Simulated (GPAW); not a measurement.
BN:

```
CELL_PARAMETERS angstrom
0.00000 1.81300 1.81300
1.81300 0.00000 1.81300
1.81300 1.81300 0.00000
ATOMIC_POSITIONS crystal
N 0.25000 0.25000 0.25000
B 0.00000 0.00000 0.00000
```

The cell is a database's computed one.

- Program: GPAW 26.7.0
- Task: relaxation of cell and atoms
- Functional: RPBE
- Dispersion: D3(BJ)
- Potentials or basis: the program's PAW data sets (release 1.2.1) made for this functional
- Cutoff: 800 eV
- Basis: pw
- k mesh: 13 × 13 × 13
- Occupations: fermi-dirac, width 0.05 eV
- Spin: no spin polarisation

At the start: pressure -15.5 GPa; volume 5.96 Å³/atom.

Task: How do energy, volume and symmetry change on relaxing?

Result: Over 3 steps the energy falls by 10.2 meV/atom and the volume is 5.71 Å³/atom (-4.2 %); space group F-43m (No. 216, to 0.05 Å).

Step by step:
| step | energy change (eV) | largest force (eV/Å) | pressure (GPa) | volume (Å³) |
| --- | --- | --- | --- | --- |
| 1 | 0.0000 | 0.0000 | -15.49 | 11.92 |
| 2 | -0.0111 | 0.0000 | -11.17 | 11.77 |
| 3 | -0.0204 | 0.0000 | 0.42 | 11.42 |

Final structure:
```xyz
2
Lattice="0.0000 1.7873 1.7873 1.7873 0.0000 1.7873 1.7873 1.7873 0.0000" Properties=species:S:1:pos:R:3 pbc="T T T"
N     0.8936    0.8936    0.8936
B     0.0000    0.0000    0.0000
```

Caveat: the real-space grid changes only in steps as the cell moves.

Timing: the RPBE+D3(BJ) cell relaxation behind this (2 atoms in its input) took 32 s on one thread of Arm Neoverse V2. The host was shared with other jobs.
